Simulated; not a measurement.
# Will it converge? YbZn

System: YbZn, a measured crystal structure (space group Pm-3m); the cell holds 2 atoms. Source: COD entry 1523386; it may be a high-temperature, high-pressure or metastable form.

```
Zn Yb
1.0
     3.62900    0.00000    0.00000
     0.00000    3.62900    0.00000
     0.00000    0.00000    3.62900
Zn Yb
1 1
Direct
  0.50000 0.50000 0.50000
  0.00000 0.00000 0.00000
```

Atoms are numbered from 1 in the order listed.

All numbers below come from DFT, PBE+U, PAW, plane waves, scalar-relativistic (development build ahead of 0.2.0).

```json
{"Hubbard term (Dudarev form)": "U − J = 4.9 eV on Yb f, on Löwdin-orthonormalised all-electron atomic orbitals", "Plane-wave cutoff": "420 eV", "k-point mesh": "9×9×9 (Γ-centred)", "Occupations": "Fermi–Dirac smearing, 0.1 eV", "Spin": "collinear, starting moments Yb2 1.00 μB"}
```

The starting density is a sum of atomic densities. β is the mixing step of the charge; the magnetisation has a step of its own, which the program sets unless it is named.

Spin–orbit coupling is left out, so orbital moments of the f shell are missing. The cell's symmetry can hold the f shell in a filling that isn't the lowest. A static U favours moments and orbital order; the result depends on U and need not be the measured state. With one magnetic atom in the cell its copies can only be parallel; orders in a larger cell may lie lower. Only one magnetic start was run, with no search, so the state need not be the lowest. The U is a test value, not one fitted to this metal, and a U on a metal's d shells tends to overstate moments.

Default run: converged in 17 iterations, non-magnetic, no gap on the k-mesh. The search for lower states is off, and runs that name a mixer don't switch to direct minimisation.

(1) Outcome with cutoff 30 eV (limit 50 iterations)?

(2) Outcome with fixed occupations (limit 50 iterations)?

(3) Change to Broyden, β 0.5, preconditioner local Kerker (limit 50 iterations). Does it converge, and to what?

(4) Outcome with Broyden, β 0.1, history 8, no preconditioner (limit 50 iterations)?

(5) What happens with Broyden, β 0.3, preconditioner Kerker scaled by the density of states (limit 50 iterations)?

(6) Rank these settings by the iterations they needed, fewest first.
A. Broyden, β 0.1, history 8, no preconditioner
B. Broyden, β 0.3, preconditioner Kerker scaled by the density of states
C. Broyden, β 0.5, preconditioner local Kerker
D. default SCF settings

Answers

(1) Input refused. inconsistent input (basis.ecutwfc, kpoints): the smallest per-k basis holds n_pw = 16 plane waves (k-point 11, counted from 0 among those solved) but the deck needs at least 19 band(s) per channel, and no run solves more bands than the smallest per-k basis has plane waves [...]

(2) Input refused. inconsistent input (scf.occupations.method, magnetization): a σ = 0 step fill (method: fixed, or a smearing width below the step floor) with no hard lock on the total moment puts the same N_el/2 bands in each spin channel, which gives a total moment of zero, but the starting moments sum to +1.0000 μB; [...]

(3) Converged in 16 iterations: the same free energy.

(4) Converged in 23 iterations: the same free energy.

(5) Converged in 18 iterations: the same free energy.

(6) C (16), D (17), B (18), A (23).
